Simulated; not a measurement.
Straining CuPd

The calculation used an electronic-structure code, DFT PBEsol, scalar-relativistic, plane waves, PAW. Settings: 420 eV cutoff, 18×18×18 k-mesh, Gaussian smearing of 0.10 eV, no spin polarisation.

The relaxed crystal:

```
CELL_PARAMETERS angstrom
2.96147 0.00000 0.00000
0.00000 2.96147 0.00000
0.00000 0.00000 2.96147
ATOMIC_POSITIONS crystal
Cu 0.00000 0.00000 0.00000
Pd 0.50000 0.50000 0.50000
```

Deformation: biaxial strain in the a-b plane, with the length and tilt of c and the atoms relaxed, all within the symmetry that the strain leaves. Energies are extrapolated to zero smearing.

| strain (%) | ΔE (meV/atom) | a (Å) | b (Å) | c (Å) |
| --- | --- | --- | --- | --- |
| -3.0 | 4.9 | 2.873 | 2.873 | 3.135 |
| -2.0 | 2.5 | 2.902 | 2.902 | 3.072 |
| -1.0 | 0.7 | 2.932 | 2.932 | 3.014 |
| +0.0 | 0.0 | 2.961 | 2.961 | 2.961 |
| +1.0 | 0.8 | 2.991 | 2.991 | 2.914 |
| +2.0 | 3.2 | 3.021 | 3.021 | 2.870 |
| +3.0 | 7.2 | 3.050 | 3.050 | 2.827 |

**Question.** What stiffness (1/V) d²E/dε² at zero strain does a cubic fit over all points give?

**Answer.** A cubic fit gives (1/V) d²E/dε² = 165 GPa at zero strain (twice the biaxial modulus).

**Question.** How does the free axis c answer a small strain?

**Answer.** Between the innermost points its strain is -1.68 times the applied one.

Wall times with 2 atoms in the input, where recorded: PBEsol single point, 6.1 s; PBEsol cell relaxation (6 runs), 76 s to 2.1 min each. They ran on one thread of Arm Neoverse V2. Each time covers all that its run computed. The hosts were shared with other jobs. The program was a development build.
